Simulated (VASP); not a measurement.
## LaCoO3: single point with PBE

The system is LaCoO3.

```
La Co O
1.0
     2.71067    1.56500    4.32848
    -2.71067    1.56500    4.32848
     0.00000   -3.13001    4.32848
La Co O
2 2 6
Direct
  0.75000 0.75000 0.75000
  0.25000 0.25000 0.25000
  0.50000 0.50000 0.50000
  0.00000 0.00000 0.00000
  0.69785 0.25000 0.80215
  0.25000 0.80215 0.69785
  0.80215 0.69785 0.25000
  0.30215 0.75000 0.19785
  0.75000 0.19785 0.30215
  0.19785 0.30215 0.75000
```

```
Program             : VASP 6.6.1
Task                : single point
Functional          : PBE
Potentials or basis : VASP PAW PBE potentials, release 64 (La, Co, O)
Cutoff              : 520 eV
k mesh              : 6 × 6 × 6
Occupations         : gaussian, width 0.011 eV
Spin                : collinear spin, ferromagnetic start
Starting moments    : [0.0, 0.0, 2.0, 2.0, 0.0, 0.0, 0.0, 0.0, 0.0, 0.0] μB
```

```yaml
Pressure: 4.4 GPa
Largest_force: 0.116 eV/Å
Band_gap_on_the_k_mesh: none (metal or under the smearing width)
Net_moment: 1.19 μB per cell
Site_moments: La +0.01; Co +0.52; O +0.01 μB
Valence_electrons_inside_the_program's_atomic_spheres: La 8.55; Co 8.30; O 5.02
```

Forces on the atoms (eV/Å):
```
La   0.000  0.000  0.000
La   0.000  0.000  0.000
Co   0.000  0.000  0.000
Co   0.000  0.000  0.000
O   -0.058 -0.101  0.000
O   -0.058  0.101  0.000
O    0.116  0.000  0.000
O    0.058  0.101  0.000
O    0.058 -0.101  0.000
O   -0.116  0.000  0.000
```

Stress tensor (GPa, compression positive):
```
4.46 0.00 0.00
0.00 4.46 0.00
0.00 0.00 4.21
```

Levels at points of the mesh, in eV from the Fermi level:
Spin up:
```csv
k point,band 36,band 37,band 38,band 39,band 40,band 41,band 42,band 43
"(0.00, 0.00, 0.00)",-0.69,-0.69,-0.15,-0.04,-0.04,2.96,2.96,3.11
"(0.50, 0.00, 0.00)",-0.86,-0.64,-0.64,1.28,1.28,1.39,1.39,3.59
"(0.50, 0.50, 0.00)",-0.58,-0.48,-0.38,-0.36,0.20,1.25,2.93,3.59
"(0.50, 0.50, 0.50)",-0.71,-0.71,-0.71,1.26,1.26,1.26,1.26,3.70
```
Spin down:
```
           k point  band 34  band 35  band 36  band 37  band 38  band 39  band 40  band 41  band 42  band 43
(0.00, 0.00, 0.00)    -1.37    -1.24    -0.37    -0.37     0.34     0.59     0.59     3.13     3.13     3.26
(0.50, 0.00, 0.00)    -0.47    -0.37    -0.37    -0.19    -0.19     1.67     1.67     1.75     1.75     3.60
(0.50, 0.50, 0.00)    -0.64    -0.37    -0.17    -0.03     0.05     0.37     0.81     1.68     3.21     3.59
(0.50, 0.50, 0.50)    -0.32    -0.28    -0.28    -0.28    -0.28     1.63     1.63     1.63     1.63     3.71
```

Wall time 6.7 min on 1 thread of AMD EPYC 9R45 96-Core Processor (Zen 5), with other jobs on the host, peak memory 0.43 GiB.

Caveat: semilocal functionals often make such compounds metallic where correlation or magnetic order opens a gap, which also shifts bond lengths. Spin-orbit coupling is left out, which matters for the levels of La.
